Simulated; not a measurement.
# SnP: energy and pressure over a range of volumes, part 2 of 2

Aim: scale the cell of SnP up and down at fixed shape and fractional positions, and get the equilibrium volume and bulk modulus with LAPW, PAW and all-electron datasets made for the crystal.

DFT r²SCAN; a Materials Project cell. «Crystal datasets» are all-electron PAW datasets made for this crystal. Earlier steps stand in the parts before.

## (10) Volume × 1.05, PAW

Contents of input.yaml:

```yaml
crystal:
  lattice:
    - [-1.9518288984, 1.9518288984, 3.0848047246]
    - [1.9518288984, -1.9518288984, 3.0848047246]
    - [1.9518288984, 1.9518288984, -3.0848047246]
  atoms:
    - { symbol: Sn, position: [0.0006089, 0.0006089, 0.0] }
    - { symbol: P, position: [0.5713921, 0.5713921, 0.0] }
kpoints:
  mp_grid: { grid: [12, 12, 12] }
scf:
  occupations: { method: fermi_dirac, width: 0.08 }
hamiltonian:
  xc: r2scan
  pseudopotentials: { kind: paw }
output:
  forces: true
  stress: true
  eigenvalues: true
  efg: { contact_densities: true }
```

The program printed, shortened:

```text
Sn: output.efg is read without spin–orbit coupling, which moves field gradients at and beside such atoms by some per cent and up to a factor of two; PAW files take it under magnetization.noncollinear and magnetization.spin_orbit
[...]
Pseudopotentials: kind: paw
Pseudopotential: Sn, paw, valence charge 14, recommended cutoff 500 eV (meta_gga)
Pseudopotential: P, paw, valence charge 5, recommended cutoff 500 eV (meta_gga)
Functional definition: r2SCAN
[...]
Crystal: 2 atoms, lattice volume = 47.008 Å³
Basis set: ecut = 500 eV, 1203 PW (Γ), exchange–correlation on 128×128×128 points (64 copies of the dense FFT grid, shifted against one another)
Bands: 14, of which v1, the nominal top of the filled ones, is band 10 counted from 1 (9 counted from 0)
Symmetry: 8 space group operations
Space group: I4mm (ITA 107), of the structure as read, at distance tolerance 3.6e-5 Å
[...]
--- Forces (eV/Å), atoms counted from 1 ---
  atom   1  Sn     0.00000000    -0.00000000    -0.11323393
  atom   2  P     -0.00000000     0.00000000     0.11318406
[...]
--- Stress (GPa, compression-positive) ---
       -3.821208       0.000000      -0.000000
        0.000000      -3.821208       0.000000
       -0.000000      -0.000000      -2.581893
  P = ⅓ Tr σ = -3.4081 GPa (-34.081 kbar)
--- PAW observables at the nuclei: V_zz in 10²¹ V/m², potentials from the cell's mean, atoms counted from 1 ---
  atom   1  Sn V_zz =    -3.376682   η = 0.0000   by run symmetry: allowed
            electrostatic potential = -8172.145561 V   contact ρ = 1235612.506448 e/Å³
  atom   2  P  V_zz =    -2.376805   η = 0.0000   by run symmetry: allowed
            electrostatic potential = -1495.954488 V   contact ρ = 15999.699617 e/Å³
--- Band table (eV; the first three rows and the last of 163) ---
  k-point 0: bands = ["-13.3356", "-13.3270", "-13.3175", "-13.3070", "-13.3070", "-4.2978", "6.8583", "7.4155", "7.4155", "7.8890", "12.9138", "13.8901", "13.8901", "14.6499"]
[...]
```

It took 18 s on 1 thread, shared host.

Result: pressure -3.41 GPa; no gap; largest force 0.113 eV/Å; Vzz Sn1 -3.38 (η = 0.00), P2 -2.38 (η = 0.00) (10²¹ V/m²).

## (11) Volume × 1.05, crystal datasets

input.yaml: that of step 10 with these lines changed.

```diff
@@ -14,3 +14,3 @@
   xc: r2scan
-  pseudopotentials: { kind: paw }
+  pseudopotentials: { kind: all_electron, datasets: crystal }
 output:
```

The program printed, shortened:

```text
[...]
Sn: output.efg is read without spin–orbit coupling, which moves field gradients at and beside such atoms by some per cent and up to a factor of two; PAW files take it under magnetization.noncollinear and magnetization.spin_orbit
[...]
[... 1 set-up line as earlier in the session ...]
Pseudopotential: Sn, paw, valence charge 14, recommended cutoff 240 eV (normal), Koelling and Harmon's equation, gaussian nucleus
Pseudopotential: P, paw, valence charge 5, recommended cutoff 240 eV (normal), Koelling and Harmon's equation, gaussian nucleus
[... 1 set-up line as earlier in the session ...]
[...]
Crystal: 2 atoms, lattice volume = 47.008 Å³
Basis set: ecut = 240 eV, 371 PW (Γ), exchange–correlation on 90×90×90 points (27 copies of the dense FFT grid, shifted against one another)
Bands: 14, of which v1, the nominal top of the filled ones, is band 10 counted from 1 (9 counted from 0)
[... 1 set-up line as earlier in the session ...]
[...]
--- Forces (eV/Å), atoms counted from 1 ---
  atom   1  Sn     0.00000000     0.00000000    -0.11380699
  atom   2  P     -0.00000000    -0.00000000     0.11373301
[...]
--- Stress (GPa, compression-positive) ---
       -3.817605      -0.000000      -0.000000
       -0.000000      -3.817605      -0.000000
       -0.000000      -0.000000      -2.588234
  P = ⅓ Tr σ = -3.4078 GPa (-34.078 kbar)
--- PAW observables at the nuclei: V_zz in 10²¹ V/m², potentials from the cell's mean, atoms counted from 1 ---
  atom   1  Sn V_zz =    -3.513994   η = 0.0000   by run symmetry: allowed
            electrostatic potential = -8171.987173 V   contact ρ = 1234240.035591 e/Å³
  atom   2  P  V_zz =    -2.407734   η = 0.0000   by run symmetry: allowed
            electrostatic potential = -1496.545455 V   contact ρ = 16008.011015 e/Å³
--- Band table (eV; the first three rows and the last of 163) ---
  k-point 0: bands = ["-11.2252", "-11.2172", "-11.2065", "-11.1973", "-11.1973", "-2.1764", "8.9766", "9.5350", "9.5350", "10.0083", "15.0353", "16.0112"]
[...]
```

Run time: 39 s. Hardware: 1 thread, shared host.

Read from it: pressure -3.41 GPa; no gap; largest force 0.114 eV/Å; Vzz Sn1 -3.51 (η = 0.00), P2 -2.41 (η = 0.00) (10²¹ V/m²).

## (12) The equation of state

The rows at scale 1 come from earlier runs of the unscaled cell with the same settings.

```
          method  volume (Å³/atom)  F above the lowest (meV/atom)  pressure (GPa)  largest force (eV/Å)  Vzz Sn1 (10²¹ V/m²)  Vzz P2 (10²¹ V/m²)
            LAPW            21.265                           13.3            4.19                 0.167                    –                   –
            LAPW            21.825                            2.9            1.86                 0.089                    –                   –
            LAPW            22.385                            0.0           -0.15                 0.016                    –                   –
            LAPW            22.944                            3.7           -1.90                 0.051                    –                   –
            LAPW            23.504                           13.0           -3.41                 0.114                    –                   –
             PAW            21.265                           13.4            4.19                 0.168                -3.09               -2.01
             PAW            21.825                            2.9            1.86                 0.090                -3.14               -2.09
             PAW            22.385                            0.0           -0.15                 0.017                -3.21               -2.18
             PAW            22.944                            3.7           -1.90                 0.051                -3.29               -2.28
             PAW            23.504                           13.0           -3.41                 0.113                -3.38               -2.38
crystal datasets            21.265                              –            4.19                 0.167                -3.20               -2.02
crystal datasets            22.385                              –           -0.16                 0.017                -3.34               -2.20
crystal datasets            23.504                              –           -3.41                 0.114                -3.51               -2.41
```

## (13) What came out

The summary covers parts 1 to 2.

```
                      quantity           value
     equilibrium volume (LAPW)  22.339 Å³/atom
           bulk modulus (LAPW)          76 GPa
its pressure derivative (LAPW)             4.8
      equilibrium volume (PAW)  22.339 Å³/atom
            bulk modulus (PAW)          76 GPa
 its pressure derivative (PAW)             4.8
```

A third-order Birch-Murnaghan fit to the LAPW pressures puts zero pressure at 22.34 Å³/atom, -0.2 % from the given cell, with a bulk modulus of 76 GPa. Shape and positions are held, so a fully relaxed modulus can be lower. PAW's volume lies less than 0.01 % and its modulus less than 0.1 % from LAPW's. No thermal or zero-point expansion is included.
